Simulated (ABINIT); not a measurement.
## YbSi2: relaxation of cell and atoms with PBEsol

Crystal: YbSi2.

```xyz
3
Lattice="3.7710 0.0000 0.0000 -1.8855 3.2658 0.0000 0.0000 0.0000 4.0980" Properties=species:S:1:pos:R:3 pbc="T T T"
Yb    0.0000    0.0000    0.0000
Si    1.8855    1.0886    2.0490
Si    0.0000    2.1772    2.0490
```

| Item | Value |
| --- | --- |
| Program | ABINIT 10.8.3 (patched build) |
| Task | relaxation of cell and atoms |
| Functional | PBEsol |
| Potentials or basis | JTH PAW PBE v2.0 |
| Cutoff | 544 eV |
| k mesh | 4 × 4 × 4 |
| Occupations | fermi-dirac, width 0.05 eV |
| Spin | collinear spin, ferromagnetic start |
| Starting moments | [1.0, 0.0, 0.0] μB |
| Cell freedom (optcell) | 2 |
| Cutoff smearing ecutsm (Ha) | 0.5 |
| Optimiser (ionmov) | 2 |
| Force stop (Ha/bohr) | 0.0005 |
| Fine-grid cutoff | 1088.46 eV |

```
Relaxed volume                                        : 18.14 Å³/atom
Relaxed cell                                          : a = 4.016 Å, b = 4.016 Å, c = 3.898 Å, α = 90.00°, β = 90.00°, γ = 120.00°
Space group after relaxing (to 0.05 Å)                : P6/mmm (No. 191)
Energy gained by relaxing                             : 127.5 meV/atom
Ionic steps                                           : 8
Pressure after relaxing                               : -0.1 GPa
Band gap on the k mesh                                : none (metal or under the smearing width)
Net moment                                            : 0.00 μB per cell
Valence electrons inside the program's atomic spheres : Yb 21.91; Si 1.55
```

Stress tensor (GPa, compression positive):
```
-0.10  0.00  0.00
 0.00 -0.10  0.00
 0.00  0.00  0.04
```

Step by step:
| step | energy change (eV) | largest force (eV/Å) | pressure (GPa) | volume (Å³) |
| --- | --- | --- | --- | --- |
| 1 | 0.0000 | 0.0000 | 12.84 | 50.47 |
| 2 | -0.2095 | 0.0000 | 6.56 | 52.47 |
| 3 | -0.3466 | 0.0000 | -0.08 | 55.18 |
| 4 | -0.3622 | 0.0000 | -1.25 | 55.69 |
| 5 | -0.3721 | 0.0000 | -1.64 | 55.72 |
| 6 | -0.3787 | 0.0000 | -1.28 | 55.30 |
| 7 | -0.3820 | 0.0000 | -0.46 | 54.67 |
| 8 | -0.3824 | 0.0000 | -0.05 | 54.43 |

Final structure:
```
CELL_PARAMETERS angstrom
4.01557 0.00000 0.00000
-2.00779 3.47759 0.00000
0.00000 0.00000 3.89765
ATOMIC_POSITIONS crystal
Yb 0.00000 0.00000 0.00000
Si 0.66667 0.33333 0.50000
Si 0.33333 0.66667 0.50000
```

Levels at points of the mesh, in eV from the Fermi level:
Spin up:
```
           k point  band 12  band 13  band 14  band 15  band 16  band 17  band 18  band 19  band 20  band 21
(0.00, 0.00, 0.00)    -0.75    -0.63    -0.63    -0.47    -0.28     0.09     1.62     1.62     4.01     4.01
(0.50, 0.00, 0.00)    -0.58    -0.58    -0.52    -0.51    -0.43     1.66     2.67     3.20     3.81     4.26
(0.00, 0.00, 0.50)    -0.61    -0.54    -0.54    -0.47    -0.35    -0.35     0.34     1.53     1.53     3.29
(0.50, 0.00, 0.50)    -0.56    -0.56    -0.56    -0.54    -0.50     0.34     3.72     4.68     5.32     5.41
```
Spin down:
```
           k point  band 12  band 13  band 14  band 15  band 16  band 17  band 18  band 19  band 20  band 21
(0.00, 0.00, 0.00)    -0.75    -0.63    -0.63    -0.47    -0.28     0.09     1.62     1.62     4.01     4.01
(0.50, 0.00, 0.00)    -0.58    -0.58    -0.52    -0.51    -0.43     1.66     2.67     3.20     3.81     4.26
(0.00, 0.00, 0.50)    -0.61    -0.54    -0.54    -0.47    -0.35    -0.35     0.34     1.53     1.53     3.29
(0.50, 0.00, 0.50)    -0.56    -0.56    -0.56    -0.54    -0.50     0.34     3.72     4.68     5.32     5.41
```

It took 6.7 min on 4 MPI ranks on Arm Neoverse V1, with other jobs on the host, peak memory 0.6 GiB a rank.

Caveat: the k mesh is coarse (spacing up to 0.48 Å⁻¹), so the values aren't converged; small starting moments can end in a higher magnetic state in this program; the PAW data sets were made with another functional, which shifts forces and pressure a little; spin-orbit coupling is left out, which moves the levels of the heavy elements; without U or exact exchange the f levels are misplaced, which can close gaps and shift moments and volumes. Zero-point motion and thermal expansion aren't in these numbers.
